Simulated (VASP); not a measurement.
# NiH (Fm-3m) in VASP: notebook

The runs below take NiH through density of states, with PBE.

Program: VASP 6.6.1. These are calculated values, not measurements. Logs are shortened: lines on timing, memory, paths and dates and some standing lists are left out, and cuts for length are marked.

### 1 The crystal as given

Symmetry: Fm-3m, No. 225, cubic system. The conventional cell has a = 3.677 Å, b = 3.677 Å, c = 3.677 Å, α = 90.00°, β = 90.00°, γ = 90.00°. Ni (site symmetry m-3m) has 6 H at 1.84 Å as nearest neighbours. Around H (site symmetry m-3m) lie 6 Ni at 1.84 Å.

The cell comes from a database or a generator and needn't be the stable form of this composition.

### 2 Density of states, PBE, collinear spin, typed start

POSCAR reads:

```
NiH
1.0
    0.0000000000      1.8386712457      1.8386712457
    1.8386712457      0.0000000000      1.8386712457
    1.8386712457      1.8386712457      0.0000000000
Ni H
1 1
Direct
    0.0000000000      0.0000000000      0.0000000000
    0.5000000000      0.5000000000      0.5000000000
```

INCAR.step1 reads:

```
SYSTEM = NiH
ALGO = Normal ; EDIFF = 1E-7
ENCUT = 520 ; GGA = PE
ISIF = 2 ; ISMEAR = -1
ISPIN = 2 ; LASPH = .True.
LCHARG = .True. ; LMAXMIX = 4
LREAL = .False. ; LWAVE = .False.
MAGMOM = 1.5 0 ; NBANDS = 16
NELM = 150 ; PREC = Accurate
SIGMA = 0.05
```

KPOINTS.step1 reads:

```
k-points
0
Gamma
  13 13 13
  0 0 0
```

INCAR.step2 reads:

```
SYSTEM = NiH
ALGO = Normal ; EDIFF = 1E-7
ENCUT = 520 ; GGA = PE
ICHARG = 11 ; ISIF = 2
ISMEAR = -5 ; ISPIN = 2
LASPH = .True. ; LCHARG = .False.
LMAXMIX = 4 ; LORBIT = 11
LREAL = .False. ; LWAVE = .False.
MAGMOM = 1.5 0 ; NEDOS = 2001
NELM = 150 ; PREC = Accurate
SIGMA = 0.05
```

KPOINTS.step2 reads:

```
k-points
0
Gamma
  20 20 20
  0 0 0
```

Potentials or basis: VASP PAW PBE potentials, release 64 (Ni, H).

On the command line:

```sh
cat potpaw_PBE.64/Ni/POTCAR potpaw_PBE.64/H/POTCAR > POTCAR
cp INCAR.step1 INCAR
cp KPOINTS.step1 KPOINTS
mpirun -np 1 vasp_std > vasp.out
cp INCAR.step2 INCAR
cp KPOINTS.step2 KPOINTS
mpirun -np 1 vasp_std > vasp.out
```

OUTCAR:

```text
SYSTEM = NiH
   EDIFF = 1E-7
   ENCUT = 520
   GGA = PE
   ICHARG = 11
   ISIF = 2
   ISMEAR = -5
   ISPIN = 2
   LASPH = .True.
   LORBIT = 11
   LREAL = .False.
   NELM = 150
   PREC = Accurate

 ion  position               nearest neighbor table
   1  0.000  0.000  0.000-   2 1.84   2 1.84   2 1.84   2 1.84   2 1.84   2 1.84
   2  0.500  0.500  0.500-   1 1.84   1 1.84   1 1.84   1 1.84   1 1.84   1 1.84

  LATTYP: Found a face centered cubic cell.
 ALAT       =     3.6773424914

  Lattice vectors:

 A1 = (   0.0000000000,   1.8386712457,   1.8386712457)
 A2 = (   1.8386712457,   0.0000000000,   1.8386712457)
 A3 = (   1.8386712457,   1.8386712457,   0.0000000000)

Analysis of symmetry for initial positions (statically):
=====================================================================
 Subroutine PRICEL returns:
 Original cell was already a primitive cell.

 Routine SETGRP: Setting up the symmetry group for a
 face centered cubic supercell.

 Subroutine GETGRP returns: Found 48 space group operations
 (whereof 48 operations were pure point group operations)
 out of a pool of 48 trial point group operations.

The static configuration has the point symmetry O_h .

Analysis of symmetry for dynamics (positions and initial velocities):
=====================================================================
 Subroutine PRICEL returns:
 Original cell was already a primitive cell.

 Routine SETGRP: Setting up the symmetry group for a
 face centered cubic supercell.

 Subroutine GETGRP returns: Found 48 space group operations
 (whereof 48 operations were pure point group operations)
 out of a pool of 48 trial point group operations.

The dynamic configuration has the point symmetry O_h .

Analysis of structural, dynamic, and magnetic symmetry:
=====================================================================
 Subroutine PRICEL returns:
 Original cell was already a primitive cell.

 Routine SETGRP: Setting up the symmetry group for a
 face centered cubic supercell.

 Subroutine GETGRP returns: Found 48 space group operations
 (whereof 48 operations were pure point group operations)
 out of a pool of 48 trial point group operations.

The overall configuration has the point symmetry O_h .

 Subroutine INISYM returns: Found 48 space group operations
 (whereof 48 operations are pure point group operations),
 and found     1 'primitive' translations

----------------------------------------------------------------------------------------

                                     Primitive cell

  volume of cell :      12.4320

  direct lattice vectors                    reciprocal lattice vectors
     0.000000000  1.838671246  1.838671246    -0.271935508  0.271935508  0.271935508
     1.838671246  0.000000000  1.838671246     0.271935508 -0.271935508  0.271935508
     1.838671246  1.838671246  0.000000000     0.271935508  0.271935508 -0.271935508

  length of vectors
     2.600273812  2.600273812  2.600273812     0.471006117  0.471006117  0.471006117

  position of ions in fractional coordinates (direct lattice)
     0.000000000  0.000000000  0.000000000
     0.500000000  0.500000000  0.500000000

  ion indices of the primitive-cell ions
   primitive index   ion index
                 1           1
                 2           2

----------------------------------------------------------------------------------------

 KPOINTS: k-points

Automatic generation of k-mesh.
 Grid dimensions read from file:
 generate k-points for:   20   20   20

 Generating k-lattice:

  Cartesian coordinates                     Fractional coordinates (reciprocal lattice)
    -0.013596775  0.013596775  0.013596775     0.050000000  0.000000000  0.000000000
     0.013596775 -0.013596775  0.013596775     0.000000000  0.050000000  0.000000000
     0.013596775  0.013596775 -0.013596775     0.000000000  0.000000000  0.050000000

  Length of vectors
     0.023550306  0.023550306  0.023550306

  Shift w.r.t. Gamma in fractional coordinates (k-lattice)
     0.000000000  0.000000000  0.000000000

 TETIRR: Found   1093 inequivalent tetrahedra from    48000

[... 35 lines left out ...]
   dimension x,y,z NGX =    20 NGY =   20 NGZ =   20
   dimension x,y,z NGXF=    40 NGYF=   40 NGZF=   40
   ions per type =               1   1
   NGX,Y,Z   is equivalent  to a cutoff of  12.79, 12.79, 12.79 a.u.
   NGXF,Y,Z  is equivalent  to a cutoff of  25.57, 25.57, 25.57 a.u.
 SYSTEM =  NiH
   PREC   = accura    normal or accurate (medium, high low for compatibility)
   ISTART =      0    job   : 0-new  1-cont  2-samecut
   ICHARG =     11    charge: 1-file 2-atom 10-const
   ISPIN  =      2    spin polarized calculation?
   LNONCOLLINEAR =      F non collinear calculations
   LSORBIT =      F    spin-orbit coupling
   LASPH  =      T    aspherical Exc in radial PAW
   ENCUT  =  520.0 eV  38.22 Ry    6.18 a.u.   4.83  4.83  4.83*2*pi/ulx,y,z
   NELM   =    150;   NELMIN=  2; NELMDL=  0     # of ELM steps
   EDIFF  = 0.1E-06   stopping-criterion for ELM
   LREAL  =      F    real-space projection
   EDIFFG = 0.1E-05   stopping-criterion for IOM
   NSW    =      0    number of steps for IOM
   IBRION =     -1    ionic relax: 0-MD 1-quasi-New 2-CG
   NFREE  =      0    steps in history (QN), initial steepest desc. (CG)
   ISIF   =      2    stress and relaxation
   ISYM   =      2    0-nonsym 1-usesym 2-fastsym
   POTIM  = 0.5000    time-step for ionic-motion
   TEBEG  =    0.0;   TEEND  =   0.0 temperature during run
   PSTRESS=    0.0 pullay stress
   NELECT =      11.0000    total number of electrons
   NUPDOWN=      -1.0000    fix difference up-down
   EMIN   =  10.00;   EMAX   =-10.00  energy-range for DOS
   EFERMI =   0.00;   METHOD = LEGACY
   ISMEAR =    -5;   SIGMA  =   0.05  broadening in eV -4-tet -1-fermi 0-gaus
   EFERMI_NEDOS =   21; number of points for ismear=-14 and -15
   IALGO  =     38    algorithm
   IMIX   =      4    mixing-type and parameters
     AMIX     =   0.40;   BMIX     =  1.00
     AMIX_MAG =   1.60;   BMIX_MAG =  1.00
  volume/ion in A,a.u.               =       6.22        41.95
  Fermi-wavevector in a.u.,A,eV,Ry     =   1.571659  2.970005 33.607912  2.470112
  Thomas-Fermi vector in A             =   2.673210
   LORBIT       =     11    0 simple, 1 ext, 2 COOP (PROOUT), +10 PAW based schemes
   GGA     = PE    functional components
   LHFCALC =     F    Hartree Fock is set to
   AEXX    =    0.0000 exact exchange contribution
   IVDW    =     0    specifies the selected vdW correction
   LEPSILON=     F    determine dielectric tensor
   LRPA    =     F    only Hartree local field effects (RPA)
 spin polarized calculation
 Fermi weights with tetrahedron method with Bloechl corrections
  energy-cutoff  :      520.00
  volume of cell :       12.43
 maximum number of plane-waves:       344

 number of electron      11.0000008 magnetization      -0.0000989

 Free energy of the ion-electron system (eV)
  ---------------------------------------------------
  ext. energy  EPLUGINS =         0.00000000
  ---------------------------------------------------
  free energy    TOTEN  =        -8.93148290 eV

  energy without entropy =       -8.93148290  energy(sigma->0) =       -8.93148290

 E-fermi :   9.5769     XC(G=0): -13.3201

 val. band max:        9.5519371870   @ k =  -0.3000   0.2000   0.0500
 cond. band min:       9.5933140775   @ k =   0.4500   0.3000   0.0000
 fundamental gap:      0.0413768905
 Fermi energy:         9.5768639289

 spin component 1

 k-point     1 :       0.0000    0.0000    0.0000
  band No.  band energies     occupation
      1      -2.9681      1.00000
      2       7.4847      1.00000
      3       7.4847      1.00000
      4       7.4847      1.00000
      5       8.3465      1.00000
      6       8.3465      1.00000
      7      24.4671      0.00000
      8      30.8419      0.00000
      9      30.9357      0.00000
     10      30.9357      0.00000
[... 287 lines left out ...]
 k-point    24 :      -0.3500    0.0500    0.0000
  band No.  band energies     occupation
      1       1.0903      1.00000
      2       5.9480      1.00000
      3       7.3470      1.00000
      4       7.3826      1.00000
      5       8.7591      1.00000
      6       8.9589      1.00000
      7      14.9297      0.00000
      8      23.0048      0.00000
      9      28.6557      0.00000
     10      31.5972      0.00000

 [... further k-points ...]

 spin component 2

 k-point     1 :       0.0000    0.0000    0.0000
  band No.  band energies     occupation
      1      -2.9680      1.00000
      2       7.4846      1.00000
      3       7.4846      1.00000
      4       7.4846      1.00000
      5       8.3465      1.00000
      6       8.3465      1.00000
      7      24.4671      0.00000
      8      30.8410      0.00000
      9      30.9357      0.00000
     10      30.9357      0.00000
[... 287 lines left out ...]
 k-point    24 :      -0.3500    0.0500    0.0000
  band No.  band energies     occupation
      1       1.0903      1.00000
      2       5.9480      1.00000
      3       7.3470      1.00000
      4       7.3826      1.00000
      5       8.7591      1.00000
      6       8.9588      1.00000
      7      14.9296      0.00000
      8      23.0048      0.00000
      9      28.6557      0.00000
     10      31.5984      0.00000

 [... further k-points ...]

------------------------ aborting loop because EDIFF is reached ----------------------------------------

  FORCE on cell =-STRESS in cart. coord.  units (eV):
  Direction    XX          YY          ZZ          XY          YZ          ZX
  --------------------------------------------------------------------------------------
  -------------------------------------------------------------------------------------
  Total        0.5997863      0.5997863      0.5997863     -0.0000000      0.0000000      0.0000000
  in kB       77.2973966     77.2973966     77.2973966     -0.0000000      0.0000000      0.0000000
  external PRESSURE =      77.2973966 kB  Pullay stress =       0.0000000 kB

 VOLUME and BASIS-vectors are now :
 -----------------------------------------------------------------------------
  energy-cutoff  :      520.00
  volume of cell :       12.43
      direct lattice vectors                 reciprocal lattice vectors
     0.000000000  1.838671246  1.838671246    -0.271935508  0.271935508  0.271935508
     1.838671246  0.000000000  1.838671246     0.271935508 -0.271935508  0.271935508
     1.838671246  1.838671246  0.000000000     0.271935508  0.271935508 -0.271935508

 POSITION                                       TOTAL-FORCE (eV/Angst)
 -----------------------------------------------------------------------------------
      0.00000      0.00000      0.00000         0.000000      0.000000      0.000000
      1.83867      1.83867      1.83867        -0.000000     -0.000000     -0.000000
 -----------------------------------------------------------------------------------
    total drift:                                0.000000     -0.000000      0.000000

  FREE ENERGIE OF THE ION-ELECTRON SYSTEM (eV)
  ---------------------------------------------------
  free  energy   TOTEN  =        -8.9314828975 eV

  energy  without entropy=       -8.9314828975  energy(sigma->0) =       -8.93148290

 total charge

# of ion       s       p       d       tot
------------------------------------------
    1        0.412   0.538   8.508   9.457
    2        0.499   0.038   0.000   0.537
--------------------------------------------------
tot          0.911   0.576   8.508   9.995

 magnetization (x)

# of ion       s       p       d       tot
------------------------------------------
    1       -0.000   0.000  -0.000  -0.000
    2        0.000   0.000   0.000   0.000
--------------------------------------------------
tot          0.000   0.000  -0.000  -0.000
```

Run time: 40 s. Hardware: 1 thread of Intel Xeon 6975P-C (Granite Rapids), shared host; peak memory 0.17 GiB.

What came out:

```
Net moment                                            : 0.00 μB per cell
Valence electrons inside the program's atomic spheres : Ni 9.46; H 0.54
```

States per cell in windows of 1 eV (zero at the Fermi level; states under -8 eV left out):
```tsv
from (eV)	up	down	Ni1_d_up	Ni1_d_down	Ni1_p_up	Ni1_p_down	Ni1_s_down	Ni1_s_up
-8.0	0.42	0.42	0.13	0.13	0.06	0.06	0.03	0.03
-7.0	0.17	0.17	0.05	0.05	0.04	0.04	0.00	0.00
-6.0	0.00	0.00	0.00	0.00	0.00	0.00	0.00	0.00
-5.0	0.10	0.10	0.07	0.07	0.00	0.00	0.01	0.01
-4.0	0.74	0.74	0.59	0.59	0.03	0.03	0.03	0.03
-3.0	1.19	1.19	1.03	1.03	0.05	0.05	0.01	0.01
-2.0	1.24	1.24	1.16	1.16	0.02	0.02	0.00	0.00
-1.0	1.24	1.24	1.20	1.20	0.01	0.01	0.00	0.00
0.0	0.27	0.27	0.21	0.21	0.02	0.02	0.01	0.01
1.0	0.15	0.15	0.10	0.10	0.02	0.02	0.00	0.00
2.0	0.07	0.07	0.04	0.04	0.01	0.01	0.00	0.00
3.0	0.06	0.06	0.03	0.03	0.01	0.01	0.01	0.01
4.0	0.33	0.33	0.13	0.13	0.05	0.05	0.08	0.08
5.0	0.22	0.22	0.08	0.08	0.03	0.03	0.05	0.05
6.0	0.22	0.22	0.06	0.06	0.03	0.03	0.04	0.04
7.0	0.20	0.20	0.05	0.05	0.04	0.04	0.03	0.03
```

Caveat: the starting moments collapsed, and a magnetic state may lie lower; tetrahedron occupations give inexact forces and stress in metals.

### 3 Density of states, PBE

POSCAR is that of step 2.

INCAR.step1 reads:

```
SYSTEM = NiH
PREC     = Accurate       ! precision mode
ENCUT    = 520            ! plane-wave cutoff, eV
EDIFF    = 1E-6           ! SCF threshold, eV
ISMEAR   = -1             ! smearing method
SIGMA    = 0.05           ! smearing width, eV
LREAL    = .FALSE.        ! projectors in reciprocal space
LASPH    = .TRUE.         ! aspherical terms in the spheres
NELM     = 100            ! most SCF steps
ALGO     = Fast           ! electronic algorithm
ISIF     = 2              ! what is computed and relaxed
LWAVE    = .FALSE.        ! write WAVECAR
LCHARG   = .TRUE.         ! write CHGCAR
LMAXMIX  = 4              ! l up to which the mixer works
GGA      = PE             ! functional
NBANDS   = 12             ! bands
```

KPOINTS.step1 reads:

```
regular mesh
0
G
  13 13 13
  0 0 0
```

INCAR.step2 reads:

```
SYSTEM = NiH
PREC     = Accurate       ! precision mode
ENCUT    = 520            ! plane-wave cutoff, eV
EDIFF    = 1E-6           ! SCF threshold, eV
ISMEAR   = -5             ! smearing method
SIGMA    = 0.05           ! smearing width, eV
LREAL    = .FALSE.        ! projectors in reciprocal space
LASPH    = .TRUE.         ! aspherical terms in the spheres
NELM     = 100            ! most SCF steps
ALGO     = Fast           ! electronic algorithm
ISIF     = 2              ! what is computed and relaxed
LWAVE    = .FALSE.        ! write WAVECAR
LCHARG   = .FALSE.        ! write CHGCAR
LMAXMIX  = 4              ! l up to which the mixer works
GGA      = PE             ! functional
LORBIT   = 11             ! projections on sites
NEDOS    = 2001           ! points of the DOS
ICHARG   = 11             ! starting density
```

KPOINTS.step2 reads:

```
regular mesh
0
G
  20 20 20
  0 0 0
```

Potentials or basis: VASP PAW PBE potentials, release 64 (Ni, H).

On the command line:

```sh
cat potpaw_PBE.64/Ni/POTCAR potpaw_PBE.64/H/POTCAR > POTCAR
cp INCAR.step1 INCAR
cp KPOINTS.step1 KPOINTS
mpirun -np 1 vasp_std > vasp.out
cp INCAR.step2 INCAR
cp KPOINTS.step2 KPOINTS
mpirun -np 1 vasp_std > vasp.out
```

Wall time 22 s (1 thread of Intel Xeon 6975P-C (Granite Rapids), shared host); peak memory 0.15 GiB.

Results (log left out):

```yaml
Valence_electrons_inside_the_program's_atomic_spheres: Ni 9.46; H 0.54
```

Levels at points of the mesh, in eV from the Fermi level:
```tsv
k point	band 4	band 5	band 6	band 7	band 8	band 9
(0.00, 0.00, 0.00)	-2.09	-1.23	-1.23	14.89	21.27	21.36
(0.50, 0.00, 0.00)	-2.33	-0.51	-0.51	3.82	12.82	20.89
(0.50, 0.50, 0.00)	-0.29	-0.29	0.37	3.76	11.03	11.03
```

States per cell in windows of 1 eV (zero at the Fermi level; states under -8 eV left out):
| from (eV) | total | Ni1_d | Ni1_p | Ni1_s | H2_s | H2_p | H2_d |
| --- | --- | --- | --- | --- | --- | --- | --- |
| -8.0 | 0.89 | 0.28 | 0.13 | 0.06 | 0.22 | 0.00 | 0.00 |
| -7.0 | 0.33 | 0.09 | 0.07 | 0.00 | 0.09 | 0.00 | 0.00 |
| -6.0 | 0.00 | 0.00 | 0.00 | 0.00 | 0.00 | 0.00 | 0.00 |
| -5.0 | 0.20 | 0.13 | 0.01 | 0.03 | 0.00 | 0.00 | 0.00 |
| -4.0 | 1.42 | 1.15 | 0.06 | 0.05 | 0.01 | 0.01 | 0.00 |
| -3.0 | 2.34 | 2.02 | 0.11 | 0.03 | 0.00 | 0.01 | 0.00 |
| -2.0 | 2.49 | 2.33 | 0.04 | 0.01 | 0.00 | 0.01 | 0.00 |
| -1.0 | 2.50 | 2.42 | 0.02 | 0.01 | 0.01 | 0.00 | 0.00 |
| 0.0 | 0.54 | 0.43 | 0.05 | 0.01 | 0.02 | 0.00 | 0.00 |
| 1.0 | 0.29 | 0.19 | 0.04 | 0.01 | 0.02 | 0.00 | 0.00 |
| 2.0 | 0.15 | 0.09 | 0.03 | 0.00 | 0.02 | 0.00 | 0.00 |
| 3.0 | 0.12 | 0.06 | 0.01 | 0.02 | 0.01 | 0.00 | 0.00 |
| 4.0 | 0.66 | 0.26 | 0.10 | 0.15 | 0.03 | 0.01 | 0.00 |
| 5.0 | 0.44 | 0.15 | 0.06 | 0.09 | 0.04 | 0.01 | 0.00 |
| 6.0 | 0.44 | 0.13 | 0.07 | 0.09 | 0.05 | 0.01 | 0.00 |
| 7.0 | 0.40 | 0.10 | 0.08 | 0.06 | 0.05 | 0.01 | 0.00 |

Caveat: tetrahedron occupations give inexact forces and stress in metals.
